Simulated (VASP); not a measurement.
Here is a VASP 6.6.1 calculation.

INCAR

```
  ALGO = Normal
  EDIFF = 1E-6
  EDIFFG = -0.01
  ENCUT = 600
  GGA = CA
  IBRION = 2
  ISIF = 3
  ISMEAR = 0
  KPAR = 4
  LASPH = T
  LATTICE_CONSTRAINTS = .TRUE. .TRUE. .FALSE.
  LCHARG = F
  LREAL = F
  LWAVE = F
  NELM = 80
  NSW = 90
  PREC = Accurate
  SIGMA = 0.03
```

File KPOINTS:

```
k-points
0
Gamma
  9 9 1
```

POSCAR

```
Bi2Te3
1.0
    4.3860000000      0.0000000000      0.0000000000
   -2.1930000000      3.7983874200      0.0000000000
    0.0000000000      0.0000000000     35.7187570000
Te Bi
6 4
Direct
    0.0000000000      0.0000000000      0.2519684500
    0.6666666700      0.3333333300      0.3576984800
    0.3333333300      0.6666666700      0.4634285100
    0.6666666700      0.3333333300      0.5365714900
    0.3333333300      0.6666666700      0.6423015200
    0.0000000000      0.0000000000      0.7480315500
    0.3333333300      0.6666666700      0.3007778800
    0.0000000000      0.0000000000      0.4146190900
    0.0000000000      0.0000000000      0.5853809100
    0.6666666700      0.3333333300      0.6992221200
```

Potentials or basis: VASP PAW LDA potentials, release 64 (Te, Bi_d).

Command:

```console
$ cat potpaw_LDA.64/Te/POTCAR potpaw_LDA.64/Bi_d/POTCAR > POTCAR
$ mpirun -np 4 vasp_std > vasp.out
```

(1) Estimate the band gap on the k mesh.

(2) What does it give for the relaxed volume?

(3) What does it give for the space group after relaxing (to 0.05 Å)?

(4) What does it give for the relaxed cell?

Answers

(1) 0.51 eV, direct.

(2) 57.98 Å³/atom.

(3) P-3m1 (No. 164).

(4) a = 4.330 Å, b = 4.330 Å, c = 35.719 Å, α = 90.00°, β = 90.00°, γ = 120.00°.

Caveat: spin-orbit coupling is left out, which as a rule narrows the gap of such compounds by several tenths of an eV; without dispersion, layers of such crystals drift apart on relaxing, which shifts levels and gaps; volumes and pressures include the vacuum.

Run time: the LDA cell relaxation behind this (10 atoms in its input) needed 45 min of wall time on 4 MPI ranks of Intel Xeon 6975P-C (Granite Rapids). The host was shared with other jobs.
